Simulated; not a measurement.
**LuRu3B2 (LuB2Ru3-type): other levels of theory at one geometry**

One table from this session's results is given with a row withheld; the runs are named, their logs left out.

Method: DFT at several levels, plane waves, PAW.

**The starting structure**

Symmetry: P6/mmm, No. 191, hexagonal system. Conventional cell: a = 5.472 Å, b = 5.472 Å, c = 3.019 Å, α = 90.00°, β = 90.00°, γ = 120.00°. Around Lu (site symmetry 6/mmm) lie 2 Lu at 3.02 Å and 12 Ru at 3.12 Å and 6 B at 3.16 Å. B (site symmetry -6m2) has 6 Ru at 2.19 Å and 3 Lu at 3.16 Å as nearest neighbours. Around Ru (site symmetry mmm) lie 4 B at 2.19 Å.

As a file:

```cif
data_structure
_symmetry_space_group_name_H-M 'P 1'
_symmetry_Int_Tables_number 1
_cell_length_a 5.4718
_cell_length_b 5.4718
_cell_length_c 3.0194
_cell_angle_alpha 90.000
_cell_angle_beta 90.000
_cell_angle_gamma 120.000
_cell_volume 78.29
loop_
_atom_site_label
_atom_site_type_symbol
_atom_site_fract_x
_atom_site_fract_y
_atom_site_fract_z
_atom_site_occupancy
Lu1 Lu 0.00000 0.00000 0.00000 1
B1 B 0.33333 0.66667 0.00000 1
B2 B 0.66667 0.33333 0.00000 1
Ru1 Ru 0.50000 0.00000 0.50000 1
Ru2 Ru 0.50000 0.50000 0.50000 1
Ru3 Ru 0.00000 0.50000 0.50000 1
```

This cell comes from an earlier session at PBE: 13.049 Å³/atom at -0.02 GPa, on a 6×6×10 mesh, a metal on this mesh.

Levels to run: PBE+SOC; r²SCAN; PBEsol; LDA. Hardware: 4 threads of Arm Neoverse V1, shared host.

The first run:

input.yaml reads:

```yaml
crystal:
  lattice:
    - [5.471817018, 0.0, 0.0]
    - [-2.735908509, 4.7387325424, 0.0]
    - [0.0, 0.0, 3.0193869971]
  atoms:
    - { symbol: Lu, position: [0.0, 0.0, 0.0] }
    - { symbol: B, position: [0.3333333333, 0.6666666667, 0.0] }
    - { symbol: B, position: [0.6666666667, 0.3333333333, 0.0] }
    - { symbol: Ru, position: [0.5, 0.0, 0.5] }
    - { symbol: Ru, position: [0.5, 0.5, 0.5] }
    - { symbol: Ru, position: [0.0, 0.5, 0.5] }
basis:
  ecutwfc: 420
  ecutrho_ratio: 4
kpoints:
  mp_grid: { grid: [6, 6, 10] }
hamiltonian:
  xc: pbe
scf:
  occupations: { method: gaussian, width: 0.05 }
output:
  forces: true
  stress: true
  eigenvalues: true
  populations: true
  hubbard: { sites: [{ species: Lu, l: f }] }
  dos: { projected: true, de: 0.02 }
  write_density: true
  write_potential: true
  elf: true
  volumetric_format: npy
magnetization:
  noncollinear: true
  spin_orbit: true
```

Started as:

```sh
$ dft run input.yaml --threads 4 --pin off --max-ram 8192MiB --backend cpu --events-out ev --progress --plain --runs-dir out
```

Among the steps run: PBE+SOC; r²SCAN; PBEsol; LDA.

One of the session's tables, all rows but one given; the rest of the session is left out.

| level | pressure (GPa) |
| --- | --- |
| PBE | 0.0 |
| LDA | ? |
| PBEsol | -6.9 |
| PBE+SOC | -0.1 |
| r²SCAN | -3.6 |

Q: Estimate the row for LDA from the others.

The run gave: pressure (GPa): -12.0. In the column «pressure (GPa)» it is the lowest.

The pressure runs from -12.0 GPa (LDA) to 0.0 GPa (PBE); a negative pressure means that level wants a smaller cell, a positive one a larger cell. Total energies of different levels have different zeros and can't be compared.

Wall time of the runs with 6 atoms in the input: LDA single point, 3.9 s; PBEsol single point, 4.1 s; r2SCAN single point, 9.7 s; PBE single point, 28 s; PBE single point with spin-orbit coupling, 40 s. They ran on 4 threads of Arm Neoverse V1. Each time covers all that its run computed. The machines were shared with other jobs. The program was a development build.
